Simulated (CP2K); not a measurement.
**PBE/SZV on HfSeS: a test of settings**

Which settings matter? One reference run, then one change at a time; some changes are unwise on purpose.

Method: PBE/SZV, atoms fixed, no spin polarisation, in CP2K 2026.2.

**1. The starting structure**

It takes space group P3m1 (No. 156, trigonal). Conventional cell: a = 3.690 Å, b = 3.690 Å, c = 6.049 Å, α = 90.00°, β = 90.00°, γ = 120.00°. Around Hf (site symmetry 3m) lie 3 S at 2.54 Å and 3 Se at 2.67 Å. Around Se (site symmetry 3m) lie 3 Hf at 2.67 Å. Around S (site symmetry 3m) lie 3 Hf at 2.54 Å.

Coordinates:

```xyz
3
Lattice="3.6902 0.0000 0.0000 -1.8451 3.1958 0.0000 0.0000 0.0000 6.0486" Properties=species:S:1:pos:R:3 pbc="T T T"
Hf    1.8451    1.0653    5.9753
Se    0.0000    0.0000    1.5334
S     0.0000    2.1305    4.5886
```

The structure type (database structure) is imposed and need not be the compound's stable one.

**2. The reference run**

A small atomic basis brings errors of its own in gap and pressure, and the grid adds noise to the pressure.

run.inp reads:

```
&GLOBAL
 PROJECT run
 RUN_TYPE ENERGY_FORCE
 PRINT_LEVEL LOW
&END GLOBAL
&FORCE_EVAL
 METHOD QS
 STRESS_TENSOR ANALYTICAL
 &DFT
  BASIS_SET_FILE_NAME BASIS_MOLOPT
  POTENTIAL_FILE_NAME GTH_POTENTIALS
  &QS
   EXTRAPOLATION USE_GUESS
  &END QS
  &MGRID
   CUTOFF 350
   REL_CUTOFF 50
  &END MGRID
  &XC
   &XC_FUNCTIONAL PBE
   &END XC_FUNCTIONAL
  &END XC
  &KPOINTS
   SCHEME MONKHORST-PACK 5 5 3
   SYMMETRY F
   FULL_GRID F
  &END KPOINTS
  &SCF
   ADDED_MOS 9
   EPS_SCF 1e-6
   MAX_SCF 80
   &DIAGONALIZATION
   &END DIAGONALIZATION
   &MIXING
    METHOD BROYDEN_MIXING
    ALPHA 0.3
   &END MIXING
   &SMEAR
    METHOD FERMI_DIRAC
    ELECTRONIC_TEMPERATURE [K] 232
   &END SMEAR
   &PRINT
    &ITERATION_INFO
    &END ITERATION_INFO
   &END PRINT
  &END SCF
  &PRINT
   &BAND_STRUCTURE
    FILE_NAME bands.bs
    ADDED_MOS 6
    &KPOINT_SET
     UNITS B_VECTOR
     SPECIAL_POINT 0.00000000 0.00000000 0.00000000
     NPOINTS 0
    &END KPOINT_SET
    &KPOINT_SET
     UNITS B_VECTOR
     SPECIAL_POINT 0.50000000 0.00000000 0.00000000
     NPOINTS 0
    &END KPOINT_SET
    &KPOINT_SET
     UNITS B_VECTOR
     SPECIAL_POINT 0.33333333 0.33333333 0.00000000
     NPOINTS 0
    &END KPOINT_SET
    &KPOINT_SET
     UNITS B_VECTOR
     SPECIAL_POINT 0.00000000 0.00000000 0.50000000
     NPOINTS 0
    &END KPOINT_SET
    &KPOINT_SET
     UNITS B_VECTOR
     SPECIAL_POINT 0.50000000 0.00000000 0.50000000
     NPOINTS 0
    &END KPOINT_SET
    &KPOINT_SET
     UNITS B_VECTOR
     SPECIAL_POINT 0.33333333 0.33333333 0.50000000
     NPOINTS 0
    &END KPOINT_SET
    &KPOINT_SET
     UNITS B_VECTOR
     SPECIAL_POINT 0.00000000 0.50000000 0.50000000
     NPOINTS 0
    &END KPOINT_SET
   &END BAND_STRUCTURE
  &END PRINT
 &END DFT
 &SUBSYS
  &CELL
   A 3.69016679 0.00000000 0.00000000
   B -1.84508340 3.19577818 0.00000000
   C -0.00000000 0.00000000 6.04863423
  &END CELL
  &COORD
   SCALED
   Hf 0.66666667 0.33333333 0.98787408
   Se 0.00000000 -0.00000000 0.25351651
   S 0.33333333 0.66666667 0.75860941
  &END COORD
  &KIND Hf
   BASIS_SET SZV-MOLOPT-SR-GTH
   POTENTIAL GTH-PBE
  &END KIND
  &KIND Se
   BASIS_SET SZV-MOLOPT-SR-GTH
   POTENTIAL GTH-PBE
  &END KIND
  &KIND S
   BASIS_SET SZV-MOLOPT-SR-GTH
   POTENTIAL GTH-PBE
  &END KIND
 &END SUBSYS
 &PRINT
  &STRESS_TENSOR
  &END STRESS_TENSOR
  &FORCES
  &END FORCES
 &END PRINT
&END FORCE_EVAL
```

On the command line:

```
$ cp2k.psmp -i run.inp
```

The program printed, cut to the lines that bear on the results:

```text
[...]
 CP2K| version string:                                       CP2K version 2026.2
[...]
                             - Atoms:                                          3
[...]
                             - Spherical basis functions:                     18
[...]
 Number of electrons:                                                         24
[...]
     1 NoMix/Diag. 0.30E+00    0.2     1.32129734       -68.8200047709 -6.88E+01
[...]
    13 Broy./Diag. 0.30E+00    0.2     0.00000066       -68.8110849065  6.86E-06
  *** SCF run converged in    13 steps ***
[...]
  Overlap energy of the core charge distribution:               0.00000000149572
  Self energy of the core charge distribution:               -116.63078785945214
  Core Hamiltonian energy:                                     26.93158345369821
  Hartree energy:                                              31.58831235756612
  Exchange-correlation energy:                                -10.70019285983732
  Electronic entropic energy:                                  -0.00000000001990
  Fermi energy:                                                 0.25733038628236
  Total energy:                                               -68.81108490654931
  Total energy (extrapolated to T->0):                        -68.81108490653936
[...]
 ENERGY| Total FORCE_EVAL ( QS ) energy [hartree]            -68.811083905299355
 FORCES| Atomic forces [hartree/bohr]
 FORCES|   Atom     x               y               z               |f|
 FORCES|      1 -2.04169742E-09  3.36842573E-09 -3.64360170E-02   3.64360170E-02
 FORCES|      2  1.64047355E-10  1.04719197E-09 -1.60248093E-03   1.60248093E-03
 FORCES|      3 -1.81423032E-08  7.14360715E-09  3.80396972E-02   3.80396972E-02
 FORCES| Sum    -2.00199533E-08  1.15592249E-08  1.19922368E-06
 FORCES| Total atomic force                                       1.19944647E-06
 STRESS| Analytical stress tensor [bar]
 STRESS|                        x                   y                   z
 STRESS|      x       -2.32317233513E+04   3.97550567735E-01   3.19178992281E-02
 STRESS|      y        3.97550567735E-01  -2.32313326185E+04   4.93302183320E-03
 STRESS|      z        3.19178992281E-02   4.93302183320E-03  -4.86345064459E+04
 STRESS| 1/3 Trace                                            -3.16991874719E+04
 STRESS| Determinant                                          -2.62482324297E+13
[...]
```

Wall time 3.7 s (2 threads of Arm Neoverse V2, shared host); peak memory 0.22 GiB.

Gap 0.70 eV; pressure -3.2 GPa.

**3. Change: XC_FUNCTIONAL = BLYP**

Changes to run.inp since step 2:

```diff
@@ -19,3 +19,3 @@
   &XC
-   &XC_FUNCTIONAL PBE
+   &XC_FUNCTIONAL BLYP
    &END XC_FUNCTIONAL
```

On the command line:

```
$ cp2k.psmp -i run.inp
```

The program printed, cut to the lines that bear on the results:

```text
[...]
 CP2K| version string:                                       CP2K version 2026.2
[...]
                             - Atoms:                                          3
[...]
                             - Spherical basis functions:                     18
[...]
 Number of electrons:                                                         24
[...]
     1 NoMix/Diag. 0.30E+00    0.1     1.35660533       -68.6870510179 -6.87E+01
[...]
    13 Broy./Diag. 0.30E+00    0.2     0.00000051       -68.6791751460  7.90E-06
  *** SCF run converged in    13 steps ***
[...]
  Overlap energy of the core charge distribution:               0.00000000149572
  Self energy of the core charge distribution:               -116.63078785945214
  Core Hamiltonian energy:                                     26.94298083007165
  Hartree energy:                                              31.58029999954410
  Exchange-correlation energy:                                -10.57166811763983
  Electronic entropic energy:                                  -0.00000000001207
  Fermi energy:                                                 0.26636799051260
  Total energy:                                               -68.67917514599259
  Total energy (extrapolated to T->0):                        -68.67917514598655
[...]
 ENERGY| Total FORCE_EVAL ( QS ) energy [hartree]            -68.679173429975506
 FORCES| Atomic forces [hartree/bohr]
 FORCES|   Atom     x               y               z               |f|
 FORCES|      1 -5.63406343E-08  3.49933402E-08 -3.83071101E-02   3.83071101E-02
 FORCES|      2 -6.14978120E-09  4.26118993E-09  3.41383246E-03   3.41383246E-03
 FORCES|      3 -1.98730232E-08  8.34576199E-09  3.29545496E-02   3.29545496E-02
 FORCES| Sum    -8.23634387E-08  4.76002921E-08 -1.93872799E-03
 FORCES| Total atomic force                                       1.93872799E-03
 STRESS| Analytical stress tensor [bar]
 STRESS|                        x                   y                   z
 STRESS|      x        1.65132730133E+04   2.68535851866E-02   2.36590050519E-02
 STRESS|      y        2.68535851866E-02   1.65132340554E+04   8.94481079470E-03
 STRESS|      z        2.36590050519E-02   8.94481079470E-03  -2.47842739361E+04
 STRESS| 1/3 Trace                                             2.74741104419E+03
 STRESS| Determinant                                          -6.75836274704E+12
[...]
```

Run time: 3.6 s. Hardware: 2 threads of Arm Neoverse V2, shared host; peak memory 0.22 GiB.

Totals of another method or basis aren't compared here.

**4. Change: ALPHA = 0.6**

Changes to run.inp since step 3:

```diff
@@ -19,3 +19,3 @@
   &XC
-   &XC_FUNCTIONAL BLYP
+   &XC_FUNCTIONAL PBE
    &END XC_FUNCTIONAL
@@ -35,3 +35,3 @@
     METHOD BROYDEN_MIXING
-    ALPHA 0.3
+    ALPHA 0.6
    &END MIXING
```

On the command line:

```
$ cp2k.psmp -i run.inp
```

The program printed, cut to the lines that bear on the results:

```text
[...]
 CP2K| version string:                                       CP2K version 2026.2
[...]
                             - Atoms:                                          3
[...]
                             - Spherical basis functions:                     18
[...]
 Number of electrons:                                                         24
[...]
     1 NoMix/Diag. 0.60E+00    0.2     1.32129734       -68.8200047709 -6.88E+01
[...]
    13 Broy./Diag. 0.60E+00    0.2     0.00000030       -68.8110836361  7.84E-07
  *** SCF run converged in    13 steps ***
[...]
  Overlap energy of the core charge distribution:               0.00000000149572
  Self energy of the core charge distribution:               -116.63078785945214
  Core Hamiltonian energy:                                     26.93158442958957
  Hartree energy:                                              31.58831293376220
  Exchange-correlation energy:                                -10.70019314143815
  Electronic entropic energy:                                  -0.00000000001990
  Fermi energy:                                                 0.25733036138819
  Total energy:                                               -68.81108363606269
  Total energy (extrapolated to T->0):                        -68.81108363605274
[...]
 ENERGY| Total FORCE_EVAL ( QS ) energy [hartree]            -68.811083905299654
 FORCES| Atomic forces [hartree/bohr]
 FORCES|   Atom     x               y               z               |f|
 FORCES|      1 -2.04188142E-09  3.36857096E-09 -3.64360083E-02   3.64360083E-02
 FORCES|      2  1.64058713E-10  1.04718551E-09 -1.60242947E-03   1.60242947E-03
 FORCES|      3 -1.81422897E-08  7.14360401E-09  3.80396370E-02   3.80396370E-02
 FORCES| Sum    -2.00201124E-08  1.15593605E-08  1.19924261E-06
 FORCES| Total atomic force                                       1.19946541E-06
 STRESS| Analytical stress tensor [bar]
 STRESS|                        x                   y                   z
 STRESS|      x       -2.32316581830E+04   3.97550476690E-01   3.19178927268E-02
 STRESS|      y        3.97550476690E-01  -2.32312674513E+04   4.93301049601E-03
 STRESS|      z        3.19178927268E-02   4.93301049601E-03  -4.86343268340E+04
 STRESS| 1/3 Trace                                            -3.16990841561E+04
 STRESS| Determinant                                          -2.62479882332E+13
[...]
```

Run time: 3.7 s. Hardware: 2 threads of Arm Neoverse V2, shared host; peak memory 0.22 GiB.

Against the reference run the gap moves by 0.00 eV and the energy by 0.0 meV/atom.

**5. Change: KPOINTS = 4x4x4**

Changes to run.inp since step 4:

```diff
@@ -23,3 +23,3 @@
   &KPOINTS
-   SCHEME MONKHORST-PACK 5 5 3
+   SCHEME MONKHORST-PACK 4 4 4
    SYMMETRY F
@@ -35,3 +35,3 @@
     METHOD BROYDEN_MIXING
-    ALPHA 0.6
+    ALPHA 0.3
    &END MIXING
```

On the command line:

```
$ cp2k.psmp -i run.inp
```

The program printed, cut to the lines that bear on the results:

```text
[...]
 CP2K| version string:                                       CP2K version 2026.2
[...]
                             - Atoms:                                          3
[...]
                             - Spherical basis functions:                     18
[...]
 Number of electrons:                                                         24
[...]
     1 NoMix/Diag. 0.30E+00    0.1     1.31560026       -68.8200047709 -6.88E+01
[...]
    14 Broy./Diag. 0.30E+00    0.2     0.00000048       -68.8142361169  1.81E-06
  *** SCF run converged in    14 steps ***
[...]
  Overlap energy of the core charge distribution:               0.00000000149572
  Self energy of the core charge distribution:               -116.63078785945214
  Core Hamiltonian energy:                                     26.92455738690737
  Hartree energy:                                              31.59066735719583
  Exchange-correlation energy:                                -10.69867300309533
  Electronic entropic energy:                                  -0.00000000000005
  Fermi energy:                                                 0.25507502575788
  Total energy:                                               -68.81423611694859
  Total energy (extrapolated to T->0):                        -68.81423611694856
[...]
 ENERGY| Total FORCE_EVAL ( QS ) energy [hartree]            -68.814235768011500
 FORCES| Atomic forces [hartree/bohr]
 FORCES|   Atom     x               y               z               |f|
 FORCES|      1 -2.15531238E-04  1.24435615E-04 -3.62606583E-02   3.62615124E-02
 FORCES|      2 -5.21685297E-04  3.01197292E-04 -4.76184379E-04   7.67871682E-04
 FORCES|      3  7.36909286E-04 -4.25455516E-04  3.67378801E-02   3.67477331E-02
 FORCES| Sum    -3.07248399E-07  1.77390503E-07  1.03745161E-06
 FORCES| Total atomic force                                       1.09643733E-06
 STRESS| Analytical stress tensor [bar]
 STRESS|                        x                   y                   z
 STRESS|      x       -3.26912666330E+04   7.10246646733E+03  -1.93064559898E+03
 STRESS|      y        7.10246646733E+03  -2.44901522262E+04   1.11467268203E+03
 STRESS|      z       -1.93064559898E+03   1.11467268203E+03  -4.33227970426E+04
 STRESS| 1/3 Trace                                            -3.35014053006E+04
 STRESS| Determinant                                          -3.23980886155E+13
[...]
```

Wall time 3.9 s (2 threads of Arm Neoverse V2, shared host); peak memory 0.22 GiB.

Against the reference run the gap moves by +0.06 eV and the energy by -28.6 meV/atom.

**6. Change: EPS_SCF = 1e-9**

Changes to run.inp since step 5:

```diff
@@ -23,3 +23,3 @@
   &KPOINTS
-   SCHEME MONKHORST-PACK 4 4 4
+   SCHEME MONKHORST-PACK 5 5 3
    SYMMETRY F
@@ -29,3 +29,3 @@
    ADDED_MOS 9
-   EPS_SCF 1e-6
+   EPS_SCF 1e-9
    MAX_SCF 80
```

On the command line:

```
$ cp2k.psmp -i run.inp
```

The program printed, cut to the lines that bear on the results:

```text
[...]
 CP2K| version string:                                       CP2K version 2026.2
[...]
                             - Atoms:                                          3
[...]
                             - Spherical basis functions:                     18
[...]
 Number of electrons:                                                         24
[...]
     1 NoMix/Diag. 0.30E+00    0.2     1.32129734       -68.8200047709 -6.88E+01
[...]
    20 Broy./Diag. 0.30E+00    0.2     7.6793E-10       -68.8110839191  1.51E-08
  *** SCF run converged in    20 steps ***
[...]
  Overlap energy of the core charge distribution:               0.00000000149572
  Self energy of the core charge distribution:               -116.63078785945214
  Core Hamiltonian energy:                                     26.93158427372649
  Hartree energy:                                              31.58831282198939
  Exchange-correlation energy:                                -10.70019315685086
  Electronic entropic energy:                                  -0.00000000001990
  Fermi energy:                                                 0.25733035665600
  Total energy:                                               -68.81108391911130
  Total energy (extrapolated to T->0):                        -68.81108391910135
[...]
 ENERGY| Total FORCE_EVAL ( QS ) energy [hartree]            -68.811083905299597
 FORCES| Atomic forces [hartree/bohr]
 FORCES|   Atom     x               y               z               |f|
 FORCES|      1 -2.04171611E-09  3.36850810E-09 -3.64360031E-02   3.64360031E-02
 FORCES|      2  1.64059229E-10  1.04718325E-09 -1.60242437E-03   1.60242437E-03
 FORCES|      3 -1.81422908E-08  7.14360324E-09  3.80396267E-02   3.80396267E-02
 FORCES| Sum    -2.00199477E-08  1.15592946E-08  1.19924371E-06
 FORCES| Total atomic force                                       1.19946651E-06
 STRESS| Analytical stress tensor [bar]
 STRESS|                        x                   y                   z
 STRESS|      x       -2.32316621245E+04   3.97550731872E-01   3.19179151032E-02
 STRESS|      y        3.97550731872E-01  -2.32312713923E+04   4.93300218933E-03
 STRESS|      z        3.19179151032E-02   4.93300218933E-03  -4.86342956827E+04
 STRESS| 1/3 Trace                                            -3.16990763998E+04
 STRESS| Determinant                                          -2.62479803268E+13
[...]
```

Run time: 5.3 s. Hardware: 2 threads of Arm Neoverse V2, shared host; peak memory 0.22 GiB.

Against the reference run the gap moves by 0.00 eV and the energy by 0.0 meV/atom.

**7. Change: ALPHA = 0.05**

Changes to run.inp since step 6:

```diff
@@ -29,3 +29,3 @@
    ADDED_MOS 9
-   EPS_SCF 1e-9
+   EPS_SCF 1e-6
    MAX_SCF 80
@@ -35,3 +35,3 @@
     METHOD BROYDEN_MIXING
-    ALPHA 0.3
+    ALPHA 0.05
    &END MIXING
```

On the command line:

```
$ cp2k.psmp -i run.inp
```

The program printed, cut to the lines that bear on the results:

```text
[...]
 CP2K| version string:                                       CP2K version 2026.2
[...]
                             - Atoms:                                          3
[...]
                             - Spherical basis functions:                     18
[...]
 Number of electrons:                                                         24
[...]
     1 NoMix/Diag. 0.50E-01    0.2     1.32129734       -68.8200047709 -6.88E+01
[...]
    26 Broy./Diag. 0.50E-01    0.2     0.00000045       -68.8110902916 -1.00E-07
  *** SCF run converged in    26 steps ***
[...]
  Overlap energy of the core charge distribution:               0.00000000149572
  Self energy of the core charge distribution:               -116.63078785945214
  Core Hamiltonian energy:                                     26.93158327689518
  Hartree energy:                                              31.58830903666237
  Exchange-correlation energy:                                -10.70019474713949
  Electronic entropic energy:                                  -0.00000000001990
  Fermi energy:                                                 0.25733079563190
  Total energy:                                               -68.81109029155826
  Total energy (extrapolated to T->0):                        -68.81109029154831
[...]
 ENERGY| Total FORCE_EVAL ( QS ) energy [hartree]            -68.811083905296670
 FORCES| Atomic forces [hartree/bohr]
 FORCES|   Atom     x               y               z               |f|
 FORCES|      1 -2.04159648E-09  3.36836137E-09 -3.64362774E-02   3.64362774E-02
 FORCES|      2  1.64070879E-10  1.04718412E-09 -1.60249981E-03   1.60249981E-03
 FORCES|      3 -1.81423447E-08  7.14364484E-09  3.80399764E-02   3.80399764E-02
 FORCES| Sum    -2.00198703E-08  1.15591903E-08  1.19924184E-06
 FORCES| Total atomic force                                       1.19946464E-06
 STRESS| Analytical stress tensor [bar]
 STRESS|                        x                   y                   z
 STRESS|      x       -2.32316788057E+04   3.97549362156E-01   3.19179692364E-02
 STRESS|      y        3.97549362156E-01  -2.32312880748E+04   4.93294423903E-03
 STRESS|      z        3.19179692364E-02   4.93294423903E-03  -4.86350406982E+04
 STRESS| 1/3 Trace                                            -3.16993358596E+04
 STRESS| Determinant                                          -2.62484201088E+13
[...]
```

It took 6.8 s on 2 threads of Arm Neoverse V2, shared host; peak memory 0.22 GiB.

Against the reference run the gap moves by 0.00 eV and the energy by 0.0 meV/atom.

**8. Change: MAX_SCF = 2**

Changes to run.inp since step 7:

```diff
@@ -30,3 +30,3 @@
    EPS_SCF 1e-6
-   MAX_SCF 80
+   MAX_SCF 2
    &DIAGONALIZATION
@@ -35,3 +35,3 @@
     METHOD BROYDEN_MIXING
-    ALPHA 0.05
+    ALPHA 0.3
    &END MIXING
```

On the command line:

```
$ cp2k.psmp -i run.inp
```

The program printed:

```text
[... start of the log left out ...]
 * /| |                                                                        *
 *******************************************************************************

 ===== Routine Calling Stack =====

            4 scf_env_do_scf
            3 qs_energies
            2 qs_forces
            1 CP2K

Program received signal SIGABRT: Process abort signal.

Backtrace for this error:
#0  0x4c901769f957 in ???
#1  0x4c9037f54cac in __pthread_kill_implementation
#2  0x4c9037efbfb7 in raise
#3  0x4c9037ee5d37 in abort
#4  0x4c9017d72d83 in ???
#5  0x4c9017d74297 in ???
#6  0x4c9018c499ab in ???
#7  0x4c9018c53c7b in ???
#8  0x4c9018ac555b in ???
#9  0x4c9017954d13 in ???
#10  0x4c901774a0cf in ???
#11  0x4c901802745f in ???
#12  0x4c9018029d0b in ???
#13  0x4c9017740db3 in ???
#14  0x4c901773ef13 in ???
#15  0x4c9037ee6573 in __libc_start_call_main
#16  0x4c9037ee6657 in __libc_start_main_impl
#17  0x4c901773f06f in ???
#18  0xffffffffffffffff in ???
```

It took 0.9 s on 2 threads of Arm Neoverse V2, shared host; peak memory 0.22 GiB.

The run did not converge: «SCF run NOT converged».

**9. Results**

| change | ends | gap (eV) | energy (meV/atom) | pressure (GPa) | time |
| --- | --- | --- | --- | --- | --- |
| none | converged | 0.70 | 0 | -3.2 | 3.7 s |
| XC_FUNCTIONAL = BLYP | converged | +0.02 | – | +3.4 | 3.6 s |
| ALPHA = 0.6 | converged | 0.00 | 0.0 | 0.0 | 3.7 s |
| KPOINTS = 4x4x4 | converged | +0.06 | -28.6 | -0.2 | 3.9 s |
| EPS_SCF = 1e-9 | converged | 0.00 | 0.0 | 0.0 | 5.3 s |
| ALPHA = 0.05 | converged | 0.00 | 0.0 | 0.0 | 6.8 s |
| MAX_SCF = 2 | not converged | – | – | – | 0.9 s |

The first row holds values, the others changes from it. Keys are the program's: temperature in eV (tblite) or K (CP2K), cutoffs in Ry, CUTOFP in Å. Among the numerical settings, KPOINTS = 4x4x4 moves the energy most (-28.6 meV/atom). 1 of the 6 changes gave no result. The changed runs test settings; they are no properties of the crystal.
